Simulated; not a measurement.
# CdSe (F-43m): settings compared

One crystal, CdSe, is run at these levels: rPW86-PBE, PBE, PBEsol; tasks: band structure, single point, equation of state.

Program: an electronic-structure code. These are calculated values, not measurements. Logs are shortened: lines on timing, memory, paths and dates and some standing lists are left out, and cuts for length are marked.

## (1) Starting point

It takes space group F-43m (No. 216, cubic). Conventional cell: a = 6.141 Å, b = 6.141 Å, c = 6.141 Å, α = 90.00°, β = 90.00°, γ = 90.00°. Cd (site symmetry -43m) has 4 Se at 2.66 Å as nearest neighbours. Around Se (site symmetry -43m) lie 4 Cd at 2.66 Å.

Measurements of this composition are mostly on another form, of space group No. 186.

## (2) Band structure, rPW86-PBE

The input, input.yaml:

```yaml
crystal:
  lattice:
    - [0.0, 3.0702711986, 3.0702711986]
    - [3.0702711986, 0.0, 3.0702711986]
    - [3.0702711986, 3.0702711986, 0.0]
  atoms:
    - { symbol: Cd, position: [0.0, 0.0, 0.0] }
    - { symbol: Se, position: [0.25, 0.25, 0.25] }
hamiltonian:
  xc: { exchange: rpw86, correlation: pbe }
  pseudopotentials: { kind: paw }
kpoints:
  mp_grid: { grid: [8, 8, 8] }
  band_path:
    path:
      - [[0.0, 0.0, 0.0], [0.5, 0.0, 0.5], [0.5, 0.25, 0.75], [0.375, 0.375, 0.75], [0.0, 0.0, 0.0], [0.5, 0.5, 0.5], [0.625, 0.25, 0.625], [0.5, 0.25, 0.75], [0.5, 0.5, 0.5], [0.375, 0.375, 0.75]]
      - [[0.625, 0.25, 0.625], [0.5, 0.0, 0.5]]
    npoints: 14
scf:
  occupations: { method: fermi_dirac, width: 0.05 }
  n_extra_bands: 6
output:
  forces: true
  stress: true
  eigenvalues: true
  fatbands: false
```

Potentials or basis: built-in PAW.

Command:

```console
dft run input.yaml --threads 2 --pin off --max-ram 5120MiB --backend cpu --events-out ev --progress --plain --runs-dir out
```

Standard output:

```text
Warning: RAYON_NUM_THREADS=2 ignored (pool sized by the plan → 2); use --threads N
scf.n_extra_bands = 6 over 18 filled bands (N_el = 36.0): the run solves 24 bands
Engine: dft, x86_64-unknown-linux-gnu
Pseudopotentials: kind: paw
Pseudopotential: Cd, paw, valence charge 20, recommended cutoff 420 eV (normal), Cd.paw
Pseudopotential: Se, paw, valence charge 16, recommended cutoff 420 eV (normal), Se.paw
Functional definition: unnamed
  exchange = rpw86_x
  correlation = pbe_c
Crystal: 2 atoms, lattice volume = 57.884 Å³
Basis set: ecut = 420 eV, 1139 PW (Γ), exchange–correlation on 60×60×60 points (8 copies of the dense FFT grid, shifted against one another)
Bands: 24, of which v1, the nominal top of the filled ones, is band 18 counted from 1 (17 counted from 0)
Symmetry: 24 space group operations
Space group: F-43m (ITA 216), of the structure as read, at distance tolerance 3.9e-5 Å
k-points: 29 of 512 (time reversal used)
Non-local potential: Cd, projectors of the file, l = 0: 3, l = 1: 2, l = 2: 2, l = 3: 1
Non-local potential: Se, projectors of the file, l = 0: 2, l = 1: 2, l = 2: 3, l = 3: 1
PAW form: soft (Blöchl's): semilocal exchange-correlation on the pseudo side does not see the compensation charge
PAW frozen core: Cd, regenerated for the run's functional, and the local potential with it (the file was generated under x = pbe(κ = 0.804, μ = 0.2195149727645171), c = pbe(β = 0.06672455060314922))
PAW frozen core: Se, regenerated for the run's functional, and the local potential with it (the file was generated under x = pbe(κ = 0.804, μ = 0.2195149727645171), c = pbe(β = 0.06672455060314922))
PAW one-centre angular grid: Cd, 590 points (default); XC on 96 Gauss nodes
PAW one-centre angular grid: Se, 590 points (default); XC on 64 Gauss nodes
Initial density: superposition of atomic densities (neutral atoms: chi_scale 0, normalization atom), corrected by the library's trained network
Initial wavefunctions: pseudopotential atomic-orbital guess
Functional: x = rpw86, c = pbe(β = 0.06672455060314922)
SCF iter   1: F=—  HF=-13805.485921 eV  |F-HF|=—  |Δ(HF+E_count)|=         —  Δρ=4.05e-3  dr2=6.02e-3  ethr=1.77e-3  ⟨swp⟩=5.9  Hψ=3086  notcnv=0
preconditioner: auto → none  [insulator: Δε(μ)=0.373 eV  Ē_g=13.525 eV  σ=0.050 eV  W_gap=0.94  n_scr=14 (ndim 8)  ℏωp=20.7 eV  f_vac=0.215  D(μ)=0.01/eV (n_scr^D=0)  ε∞_Penn≈3.3]
SCF iter   2: F=—  HF=-13805.483474 eV  |F-HF|=—  |Δ(HF+E_count)|=   2.45e-3  Δρ=1.49e-3  dr2=8.20e-4  ethr=1.67e-5  ⟨swp⟩=2.4  Hψ=1543  notcnv=0  defer=37
SCF iter   3: F=—  HF=-13805.483354 eV  |F-HF|=—  |Δ(HF+E_count)|=   1.20e-4  Δρ=6.66e-4  dr2=1.45e-4  ethr=2.28e-6  ⟨swp⟩=2.0  Hψ=804  notcnv=0  defer=37
SCF iter   4: F=—  HF=-13805.483344 eV  |F-HF|=—  |Δ(HF+E_count)|=   1.06e-5  Δρ=1.44e-4  dr2=1.49e-5  ethr=4.03e-7  ⟨swp⟩=2.0  Hψ=928  notcnv=0  defer=37
SCF iter   5: F=—  HF=-13805.483439 eV  |F-HF|=—  |Δ(HF+E_count)|=   9.48e-5  Δρ=3.50e-5  dr2=5.06e-7  ethr=4.15e-8  ⟨swp⟩=3.0  Hψ=1173  notcnv=0  defer=37
SCF iter   6: F=-13805.483439 eV  HF=-13805.483439 eV  |F-HF|=2.32e-8  |Δ(HF+E_count)|=   1.30e-7  Δρ=8.91e-6  dr2=1.84e-8  ethr=2.78e-10  ⟨swp⟩=7.5  Hψ=3088  notcnv=0
SCF 1 converged in 6 iterations: F = -13805.483439 eV  dr2 = 1.84e-8
NSCF: frozen V_eff on 142 k-points
SCF converged after 6 iterations
Free energy (F): -13805.483439 eV
Harris-Foulkes:  -13805.483439 eV  (|F-HF|=2.32e-8)
Internal energy: -13805.483347 eV  (E = F + TS)
E sigma→0 (E₀):  -13805.483393 eV
Entropy (-TS):   -0.000092 eV (-0.046 meV/atom)
Fermi energy:    7.376451 eV
--- Per-component energies (eV) ---
  E_band       = -900.381474
  E_kinetic    = 624.670131
  E_local      = -6430.680939  (includes V_loc(G=0)·N_el)
  E_nonlocal   = -571.661837
  E_hartree    = 3059.206699
  E_xc         = -283.981781
  E_vxc        = -320.925112  (∫ρ·V_xc dr)
  E_paw        = -6073.869778  (= ΣΔE_a)
  E_vpaw       = -320.202407  (= ΣTr[D̂ρ^β])
  E_aug_tail   = -0.000632  (compensation charges beyond the density's cutoff)
  E_ewald      = -4128.286353
  E_core_change = -0.878856  (= ΣΔE_core)
  E_smearing   = -0.000092  (= −TS)
  E_closure    = -0.000000  (closes the sum)
  Σ components = -13805.483439   (vs F -13805.483439, Δ=0.00e0)
--- Forces (eV/Å), atoms counted from 1 ---
  atom   1  Cd     0.00000000     0.00000000    -0.00000000
  atom   2  Se    -0.00000000     0.00000000     0.00000000
  max |Σ_I F_I| component: 6.94e-17 eV/Å
--- Stress (GPa, compression-positive) ---
        3.458892      -0.000000      -0.000000
        0.000000       3.458892       0.000000
       -0.000000       0.000000       3.458892
  P = ⅓ Tr σ = 3.4589 GPa (34.589 kbar)
--- Band table (eV; the first three rows and the last of 29) ---
  k-point 0: bands = ["-94.6475", "-55.6388", "-55.6388", "-55.6388", "-39.3349", "-39.3349", "-39.3349", "-39.3318", "-39.3318", "-5.3700", "-0.7295", "-0.7295", "-0.7295", "-0.3908", "-0.3908", "7.1400", "7.1400", "7.1400", "7.5312", "13.0396", "13.0396", "13.0396", "16.6942", "18.2553"]
  k-point 1: bands = ["-94.6475", "-55.6388", "-55.6388", "-55.6388", "-39.3349", "-39.3349", "-39.3349", "-39.3318", "-39.3318", "-5.3199", "-0.7138", "-0.7138", "-0.6842", "-0.3916", "-0.3916", "5.9064", "7.0217", "7.0217", "8.5732", "12.8031", "13.2329", "13.2329", "17.4157", "17.4383"]
  k-point 2: bands = ["-94.6475", "-55.6389", "-55.6388", "-55.6388", "-39.3349", "-39.3349", "-39.3349", "-39.3318", "-39.3318", "-5.1977", "-0.6794", "-0.6794", "-0.5322", "-0.3889", "-0.3889", "4.5133", "6.7600", "6.7600", "9.2725", "12.9731", "13.5379", "13.5379", "17.0930", "17.1828"]
  k-point 28: bands = ["-94.6475", "-55.6390", "-55.6389", "-55.6389", "-39.3349", "-39.3349", "-39.3348", "-39.3318", "-39.3318", "-4.9139", "-0.5578", "-0.5562", "-0.4219", "-0.3860", "0.0460", "3.2725", "5.0059", "5.0434", "11.9786", "12.2865", "13.4639", "14.6850", "17.3505", "19.5717"]
```

It took 2.8 s on 2 threads of Intel Xeon 6975P-C (Granite Rapids), shared host; peak memory 0.41 GiB.

What came out:

```yaml
Free_energy: -13805.4834 eV
Pressure: 3.5 GPa
Band_gap_on_the_k_mesh: 0.39 eV, direct
Band_gap_along_the_path: 0.39 eV, direct
```

Levels at the corners of the path, in eV from the valence-band top:
```
point  band 16  band 17  band 18  band 19  band 20  band 21
    Γ     0.00     0.00     0.00     0.39     5.90     5.90
    X    -3.97    -1.76    -1.76     3.11     3.67     8.84
    W    -3.87    -2.13    -2.10     4.84     5.15     6.32
    K    -3.90    -2.41    -1.44     3.64     5.02     8.10
    Γ     0.00     0.00     0.00     0.39     5.90     5.90
    L    -4.24    -0.71    -0.71     2.25     6.40     6.40
    U    -3.90    -2.41    -1.44     3.64     5.02     8.10
    W    -3.87    -2.13    -2.10     4.84     5.15     6.32
    L    -4.24    -0.71    -0.71     2.25     6.40     6.40
    K    -3.90    -2.41    -1.44     3.64     5.02     8.10
    U    -3.90    -2.41    -1.44     3.64     5.02     8.10
    X    -3.97    -1.76    -1.76     3.11     3.67     8.84
```

Caveat: the PAW data sets come from PBE, with cores solved anew for the run's functional, which leaves a small shift of forces and pressure.

## (3) Band structure, PBE

Changes to input.yaml since step 2:

```diff
@@ -9,4 +9,4 @@
 hamiltonian:
-  xc: { exchange: rpw86, correlation: pbe }
-  pseudopotentials: { kind: paw }
+  xc: pbe
+  pseudopotentials: { kind: paw, core: large }
 kpoints:
```

Potentials or basis: built-in PAW large core.

Command:

```console
dft run input.yaml --threads 2 --pin off --max-ram 5120MiB --backend cpu --events-out ev --progress --plain --runs-dir out
```

Standard output:

```text
Warning: RAYON_NUM_THREADS=2 ignored (pool sized by the plan → 2); use --threads N
scf.n_extra_bands = 6 over 13 filled bands (N_el = 26.0): the run solves 19 bands
[... 3 set-up lines as earlier in the session ...]
Pseudopotential: Se, paw, valence charge 6, recommended cutoff 420 eV (normal), Se.paw#standard-large-core
Functional definition: PBE
  parameter kappa = 0.804
  parameter beta = 0.06672455060314922
  exchange = pbe_x(kappa = kappa, mu = beta*pi^2/3)
  correlation = pbe_c(beta = beta)
Crystal: 2 atoms, lattice volume = 57.884 Å³
Basis set: ecut = 420 eV, 1139 PW (Γ), exchange–correlation on 60×60×60 points (8 copies of the dense FFT grid, shifted against one another)
Bands: 19, of which v1, the nominal top of the filled ones, is band 13 counted from 1 (12 counted from 0)
[... 2 set-up lines as earlier in the session ...]
k-points: 29 of 512 (time reversal used)
[... 1 set-up line as earlier in the session ...]
Non-local potential: Se, projectors of the file, l = 0: 2, l = 1: 2, l = 2: 2
[... 1 set-up line as earlier in the session ...]
PAW one-centre angular grid: Cd, 590 points (default); XC on 64 Gauss nodes
PAW one-centre angular grid: Se, 110 points (default); XC on 64 Gauss nodes
Initial density: superposition of atomic densities (chi_scale 0.1, normalization cell, long waves kept (reshape's long-wave potential 0.00 eV rms))
[... 1 set-up line as earlier in the session ...]
Functional: x = pbe(κ = 0.804, μ = 0.2195149727645171), c = pbe(β = 0.06672455060314922)
SCF iter   1: F=—  HF=-10833.985388 eV  |F-HF|=—  |Δ(HF+E_count)|=         —  Δρ=2.49e-2  dr2=2.62e-1  ethr=3.10e-3  ⟨swp⟩=5.6  Hψ=2813  notcnv=0  defer=1
preconditioner: auto → none  [insulator: Δε(μ)=0.675 eV  Ē_g=13.820 eV  σ=0.050 eV  W_gap=1.00  n_scr=14 (ndim 8)  ℏωp=20.7 eV  f_vac=0.086  D(μ)=0.00/eV (n_scr^D=0)  ε∞_Penn≈3.2]
SCF iter   2: F=—  HF=-10833.925715 eV  |F-HF|=—  |Δ(HF+E_count)|=   5.97e-2  Δρ=9.98e-3  dr2=3.28e-2  ethr=1.01e-3  ⟨swp⟩=2.0  Hψ=1148  notcnv=0  defer=41
SCF iter   3: F=—  HF=-10833.924293 eV  |F-HF|=—  |Δ(HF+E_count)|=   1.42e-3  Δρ=4.22e-3  dr2=6.39e-3  ethr=1.26e-4  ⟨swp⟩=2.0  Hψ=876  notcnv=0  defer=41
SCF iter   4: F=—  HF=-10833.924095 eV  |F-HF|=—  |Δ(HF+E_count)|=   1.98e-4  Δρ=1.04e-3  dr2=8.37e-4  ethr=2.46e-5  ⟨swp⟩=2.2  Hψ=941  notcnv=0  defer=41
SCF iter   5: F=—  HF=-10833.923822 eV  |F-HF|=—  |Δ(HF+E_count)|=   2.72e-4  Δρ=2.10e-4  dr2=8.73e-6  ethr=3.22e-6  ⟨swp⟩=2.2  Hψ=1015  notcnv=0  defer=41
SCF iter   6: F=—  HF=-10833.923852 eV  |F-HF|=—  |Δ(HF+E_count)|=   2.91e-5  Δρ=3.55e-5  dr2=4.86e-7  ethr=3.36e-8  ⟨swp⟩=2.2  Hψ=890  notcnv=0  defer=41
SCF iter   7: F=-10833.923852 eV  HF=-10833.923852 eV  |F-HF|=6.18e-10  |Δ(HF+E_count)|=   4.46e-8  Δρ=5.23e-6  dr2=1.01e-8  ethr=3.85e-10  ⟨swp⟩=10.7  Hψ=2945  notcnv=0
SCF 1 converged in 7 iterations: F = -10833.923852 eV  dr2 = 1.01e-8
NSCF: frozen V_eff on 142 k-points
SCF converged after 7 iterations
Free energy (F): -10833.923852 eV
Harris-Foulkes:  -10833.923852 eV  (|F-HF|=6.18e-10)
Internal energy: -10833.923828 eV  (E = F + TS)
E sigma→0 (E₀):  -10833.923840 eV
Entropy (-TS):   -0.000023 eV (-0.012 meV/atom)
Fermi energy:    6.421318 eV
--- Per-component energies (eV) ---
  E_band       = -532.157539
  E_kinetic    = 605.706710
  E_local      = -4231.117411  (includes V_loc(G=0)·N_el)
  E_nonlocal   = 86.710032
  E_hartree    = 1929.346634
  E_xc         = -367.322100
  E_vxc        = -303.407624  (∫ρ·V_xc dr)
  E_paw        = -6287.742458  (= ΣΔE_a)
  E_vpaw       = -548.736146  (= ΣTr[D̂ρ^β])
  E_aug_tail   = 0.000013  (compensation charges beyond the density's cutoff)
  E_ewald      = -2569.505249
  E_smearing   = -0.000023  (= −TS)
  E_closure    = 0.000000  (closes the sum)
  Σ components = -10833.923852   (vs F -10833.923852, Δ=0.00e0)
--- Forces (eV/Å), atoms counted from 1 ---
  atom   1  Cd     0.00000000    -0.00000000     0.00000000
  atom   2  Se    -0.00000000     0.00000000    -0.00000000
  max |Σ_I F_I| component: 1.67e-16 eV/Å
--- Stress (GPa, compression-positive) ---
        1.295106      -0.000000       0.000000
        0.000000       1.295106       0.000000
       -0.000000       0.000000       1.295106
  P = ⅓ Tr σ = 1.2951 GPa (12.951 kbar)
--- Band table (eV; the first three rows and the last of 29) ---
  k-point 0: bands = ["-95.4713", "-56.5401", "-56.5401", "-56.5401", "-6.3291", "-1.7344", "-1.7344", "-1.7344", "-1.3891", "-1.3891", "6.1021", "6.1021", "6.1021", "6.6603", "12.0403", "12.0403", "12.0403", "15.7691", "17.1683"]
  k-point 1: bands = ["-95.4713", "-56.5401", "-56.5401", "-56.5401", "-6.2788", "-1.7186", "-1.7186", "-1.6880", "-1.3899", "-1.3899", "4.9175", "5.9839", "5.9839", "7.6524", "11.8180", "12.2351", "12.2351", "16.3994", "16.3994"]
  k-point 2: bands = ["-95.4713", "-56.5402", "-56.5401", "-56.5401", "-6.1559", "-1.6838", "-1.6838", "-1.5326", "-1.3871", "-1.3871", "3.5141", "5.7223", "5.7223", "8.3523", "12.0130", "12.5430", "12.5430", "16.1481", "16.1481"]
  k-point 28: bands = ["-95.4713", "-56.5403", "-56.5403", "-56.5402", "-5.8707", "-1.5604", "-1.5577", "-1.4207", "-1.3840", "-0.9407", "2.2530", "3.9778", "4.0147", "11.0123", "11.3194", "12.5245", "13.7025", "16.4278", "18.6049"]
```

bands.tsv:

```text
# k_distance	band_0	band_1	band_2	band_3	band_4	band_5	band_6	band_7	band_8	band_9	band_10	band_11	band_12	band_13	band_14	band_15	band_16	band_17	band_18
[... 159 lines left out ...]
6.516632	-101.892640	-62.961703	-62.961549	-62.961545	-12.291240	-7.974040	-7.916078	-7.914952	-7.757180	-7.471858	-4.264990	-2.099625	-2.067187	2.910842	3.440902	8.602946	9.662294	9.675312	11.977162
6.542473	-101.892640	-62.961703	-62.961548	-62.961543	-12.291221	-7.973751	-7.915470	-7.915191	-7.756677	-7.474203	-4.266603	-2.080594	-2.072409	2.888426	3.422336	8.625566	9.708370	9.711918	11.944693
6.568313	-101.892640	-62.961705	-62.961550	-62.961550	-12.291216	-7.973666	-7.915268	-7.915268	-7.756518	-7.475001	-4.267145	-2.074154	-2.074154	2.880676	3.416295	8.633238	9.724231	9.724231	11.932678
```

Wall time 2.1 s (2 threads of Intel Xeon 6975P-C (Granite Rapids), shared host); peak memory 0.38 GiB.

Results:

| Property | Result |
| --- | --- |
| Free energy | -10833.9239 eV |
| Pressure | 1.3 GPa |
| Band gap on the k mesh | 0.56 eV, direct |
| Band gap along the path | 0.56 eV, direct |

Levels at the corners of the path, in eV from the valence-band top:
```tsv
point	band 9	band 10	band 11	band 12	band 13	band 14	band 15	band 16	band 17	band 18
Γ	-7.49	-7.49	0.00	0.00	0.00	0.56	5.94	5.94	5.94	9.67
X	-7.44	-7.16	-3.95	-1.75	-1.75	3.20	3.74	8.95	10.04	10.04
W	-7.49	-7.04	-3.85	-2.12	-2.09	4.91	5.22	6.42	7.60	10.33
K	-7.46	-7.08	-3.88	-2.39	-1.44	3.72	5.09	8.18	8.51	8.58
Γ	-7.49	-7.49	0.00	0.00	0.00	0.56	5.94	5.94	5.94	9.67
L	-7.47	-7.22	-4.22	-0.71	-0.71	2.36	6.44	6.44	7.32	9.94
U	-7.46	-7.08	-3.88	-2.39	-1.44	3.72	5.09	8.18	8.51	8.58
W	-7.49	-7.04	-3.85	-2.12	-2.09	4.91	5.22	6.42	7.60	10.33
L	-7.47	-7.22	-4.22	-0.71	-0.71	2.36	6.44	6.44	7.32	9.94
K	-7.46	-7.08	-3.88	-2.39	-1.44	3.72	5.09	8.18	8.51	8.58
U	-7.46	-7.08	-3.88	-2.39	-1.44	3.72	5.09	8.18	8.51	8.58
X	-7.44	-7.16	-3.95	-1.75	-1.75	3.20	3.74	8.95	10.04	10.04
```

Caveat: this set keeps more shells in the core, which shifts pressures and gaps.

## (4) Single point, PBE, 27.21 Å³/atom (volume scaled by 0.94)

The input, input.yaml:

```yaml
crystal:
  lattice:
    - [0.0, 3.0075950161, 3.0075950161]
    - [3.0075950161, 0.0, 3.0075950161]
    - [3.0075950161, 3.0075950161, 0.0]
  atoms:
    - { symbol: Cd, position: [0.0, 0.0, 0.0] }
    - { symbol: Se, position: [0.25, 0.25, 0.25] }
hamiltonian:
  xc: pbe
  pseudopotentials: { kind: nc, accuracy: standard }
kpoints:
  mp_grid: { grid: [8, 8, 8] }
scf:
  occupations: { method: fermi_dirac, width: 0.05 }
output:
  forces: true
  stress: true
  eigenvalues: true
  write_density: true
  write_potential: true
  elf: true
  volumetric_format: npy
```

Potentials or basis: PseudoDojo standard (PBE files).

Command:

```console
dft run input.yaml --threads 2 --pin off --max-ram 5120MiB --backend cpu --events-out ev --progress --plain --runs-dir out
```

Wall time 4.7 s (2 threads of Intel Xeon 6975P-C (Granite Rapids), shared host); peak memory 0.53 GiB.

Results (log left out):

```yaml
Free_energy: -8071.2695 eV
Pressure: 4.9 GPa
Band_gap_on_the_k_mesh: 0.68 eV, direct
```

## (5) Single point, PBE, 27.78 Å³/atom (volume scaled by 0.96)

The input, input.yaml:

```yaml
crystal:
  lattice:
    - [0.0, 3.0287759606, 3.0287759606]
    - [3.0287759606, 0.0, 3.0287759606]
    - [3.0287759606, 3.0287759606, 0.0]
  atoms:
    - { symbol: Cd, position: [0.0, 0.0, 0.0] }
    - { symbol: Se, position: [0.25, 0.25, 0.25] }
hamiltonian:
  xc: pbe
  pseudopotentials: { kind: nc, accuracy: standard }
kpoints:
  mp_grid: { grid: [8, 8, 8] }
scf:
  occupations: { method: fermi_dirac, width: 0.05 }
output:
  forces: true
  stress: true
  eigenvalues: true
```

Command:

```console
dft run input.yaml --threads 2 --pin off --max-ram 5120MiB --backend cpu --events-out ev --progress --plain --runs-dir out
```

Wall time 3.3 s (2 threads of Intel Xeon 6975P-C (Granite Rapids), shared host); peak memory 0.5 GiB.

It converged, with:

| Quantity | Value |
| --- | --- |
| Free energy | -8071.3003 eV |
| Pressure | 3.6 GPa |
| Band gap on the k mesh | 0.63 eV, direct |

## (6) Single point, PBE, 28.36 Å³/atom (volume scaled by 0.98)

Changes to input.yaml since step 5:

```diff
@@ -2,5 +2,5 @@
   lattice:
-    - [0.0, 3.0287759606, 3.0287759606]
-    - [3.0287759606, 0.0, 3.0287759606]
-    - [3.0287759606, 3.0287759606, 0.0]
+    - [0.0, 3.0496647307, 3.0496647307]
+    - [3.0496647307, 0.0, 3.0496647307]
+    - [3.0496647307, 3.0496647307, 0.0]
   atoms:
@@ -19 +19,5 @@
   eigenvalues: true
+  write_density: true
+  write_potential: true
+  elf: true
+  volumetric_format: npy
```

Potentials or basis: PseudoDojo standard (PBE files).

Command:

```console
dft run input.yaml --threads 2 --pin off --max-ram 5120MiB --backend cpu --events-out ev --progress --plain --runs-dir out
```

Run time: 5.5 s. Hardware: 2 threads of Intel Xeon 6975P-C (Granite Rapids), shared host; peak memory 0.53 GiB.

It converged, with:

```
Free energy            : -8071.3219 eV
Pressure               : 2.4 GPa
Band gap on the k mesh : 0.59 eV, direct
```

## (7) Single point, PBE, 28.94 Å³/atom

The input, input.yaml:

```yaml
crystal:
  lattice:
    - [0.0, 3.0702711986, 3.0702711986]
    - [3.0702711986, 0.0, 3.0702711986]
    - [3.0702711986, 3.0702711986, 0.0]
  atoms:
    - { symbol: Cd, position: [0.0, 0.0, 0.0] }
    - { symbol: Se, position: [0.25, 0.25, 0.25] }
hamiltonian:
  xc: pbe
  pseudopotentials: { kind: nc, accuracy: standard }
kpoints:
  mp_grid: { grid: [8, 8, 8] }
scf:
  occupations: { method: fermi_dirac, width: 0.05 }
output:
  forces: true
  stress: true
  eigenvalues: true
```

Command:

```console
dft run input.yaml --threads 2 --pin off --max-ram 5120MiB --backend cpu --events-out ev --progress --plain --runs-dir out
```

Run time: 6 s. Hardware: 2 threads of Intel Xeon 6975P-C (Granite Rapids), shared host; peak memory 0.5 GiB.

Results (log left out):

```yaml
Free_energy: -8071.3352 eV
Pressure: 1.3 GPa
Band_gap_on_the_k_mesh: 0.55 eV, direct
```

## (8) Single point, PBE, 29.52 Å³/atom (volume scaled by 1.02)

Changes to input.yaml since step 7:

```diff
@@ -2,5 +2,5 @@
   lattice:
-    - [0.0, 3.0702711986, 3.0702711986]
-    - [3.0702711986, 0.0, 3.0702711986]
-    - [3.0702711986, 3.0702711986, 0.0]
+    - [0.0, 3.090604713, 3.090604713]
+    - [3.090604713, 0.0, 3.090604713]
+    - [3.090604713, 3.090604713, 0.0]
   atoms:
```

Command:

```console
dft run input.yaml --threads 2 --pin off --max-ram 5120MiB --backend cpu --events-out ev --progress --plain --runs-dir out
```

Run time: 5 s. Hardware: 2 threads of Intel Xeon 6975P-C (Granite Rapids), shared host; peak memory 0.51 GiB.

It converged, with:

* Free energy: -8071.3412 eV
* Pressure: 0.4 GPa
* Band gap on the k mesh: 0.51 eV, direct

[end of part 1 of 2]
